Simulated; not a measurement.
## ZrSnTe: the effect of functional

Crystal: ZrSnTe.

```
Te Sn Zr
1.0
     4.09708    0.00000    0.00000
     0.00000    4.09708    0.00000
     0.00000    0.00000    8.78584
Te Sn Zr
2 2 2
Cartesian
  0.0000 2.0485 3.3438
  2.0485 0.0000 5.4421
  2.0485 2.0485 0.0000
  0.0000 0.0000 0.0000
  0.0000 2.0485 6.4702
  2.0485 0.0000 2.3156
```

The cell comes from a database or a generator and needn't be the stable form of this composition.

Alike in all runs:

| Item | Value |
| --- | --- |
| Program | unnamed code |
| Task | band structure |
| Potentials or basis | built-in PAW |
| k mesh | 5 × 5 × 3 |
| Occupations | fermi-dirac, width 0.05 eV |
| Spin | no spin polarisation |

Task: One run gave: pressure 1.8 GPa; largest force 0.11 eV/Å. Which functional did it use?
A. PBE
B. revPBE
C. RPBE
D. PBEsol
E. r2SCAN

Result: B.

```csv
functional,cutoff,pressure (GPa),largest force (eV/Å)
LDA,420 eV (not typed: the program's choice for these potentials),-5.2,0.08
PBE,420 eV (not typed: the program's choice for these potentials),0.4,0.11
PBEsol,420 eV (not typed: the program's choice for these potentials),-3.3,0.10
RPBE,420 eV (not typed: the program's choice for these potentials),2.4,0.12
revPBE,420 eV (not typed: the program's choice for these potentials),1.8,0.11
BLYP,420 eV (not typed: the program's choice for these potentials),5.7,0.12
r2SCAN,500 eV (not typed: the program's choice for these potentials),-0.1,0.03
```

Caveats: the PAW data sets come from PBE, with cores solved anew for the run's functional, which leaves a small shift of forces and pressure (some runs).

Wall times with 6 atoms in the input: PBE band structure, 17 s; RPBE band structure, 17 s; BLYP band structure, 17 s; PBEsol band structure, 17 s; LDA band structure, 28 s; revPBE band structure, 28 s; r2SCAN band structure, 31 s. They ran on 2 threads of Arm Neoverse V1. Launch command: `dft run input.yaml --threads 2 --pin off --max-ram 5632MiB --backend cpu --events-out ev --progress --plain --runs-dir out`. Each time covers all that its run computed. The hosts were shared with other jobs. The program was a development build.
